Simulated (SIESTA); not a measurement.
**MgTe under changes of volume**

One of the cells (26.386 Å³/atom); the others are scaled copies at fixed shape and fractional positions:

```
CELL_PARAMETERS angstrom
4.21429 0.00000 0.00000
-2.10715 3.64969 0.00000
0.00000 0.00000 6.86211
ATOMIC_POSITIONS crystal
Te 0.66667 0.33333 0.75000
Te 0.33333 0.66667 0.25000
Mg 0.00000 0.00000 0.00000
Mg 0.00000 0.00000 0.50000
```

The cell comes from a database or a generator and needn't be the stable form of this composition.

* Program: SIESTA 5.4.2
* Functional: PBEsol
* Potentials or basis: PseudoDojo 0.4 standard (PBEsol files)
* Basis: DZP (energy shift 0.003 Ry; two zetas on semicore shells)
* Grid cutoff: 800 Ry
* Energy shift: 0.003 Ry
* k mesh: 7 × 7 × 4
* Occupations: fermi-dirac, width 0.05 eV
* Spin: no spin polarisation

```tsv
volume (Å³/atom)	energy over the lowest point (meV/atom)	pressure (GPa)
24.803	17.08	3.7
25.331	7.32	2.3
25.859	?	?
26.386	0.00	0.0
26.914	1.50	-0.9
27.442	6.03	-1.8
27.969	13.32	-2.6
```

Task: What does the run at 25.859 Å³/atom give?

Result: Energy over the lowest point 1.78 meV/atom; pressure 1.1 GPa.

Worked out: A Birch-Murnaghan fit of order 3 (a polynomial in V^(-2/3)) to the other rows has its minimum at 26.40 Å³/atom with B0 = V·E''(V) = 51 GPa and B' = 4.4 at fixed shape and positions, which overstates the stiffness. It gives 1.79 meV/atom at 25.859 Å³/atom, against the run's 1.78, and -dE/dV = 1.1 GPa, against 1.1.

Energies are extrapolated to zero smearing.

Caveats: the basis of atomic orbitals isn't converged, which shifts pressures, moduli and gaps.

Timing: 7 timed runs behind this (PBEsol single point; inputs of 4 atoms) took 34 to 45 s of wall time each (median 39 s), on one thread of Intel Xeon 6975P-C (Granite Rapids). Launch command of the longest: `siesta < MgTe.fdf > MgTe.out 2>&1`. The hosts were shared with other jobs.
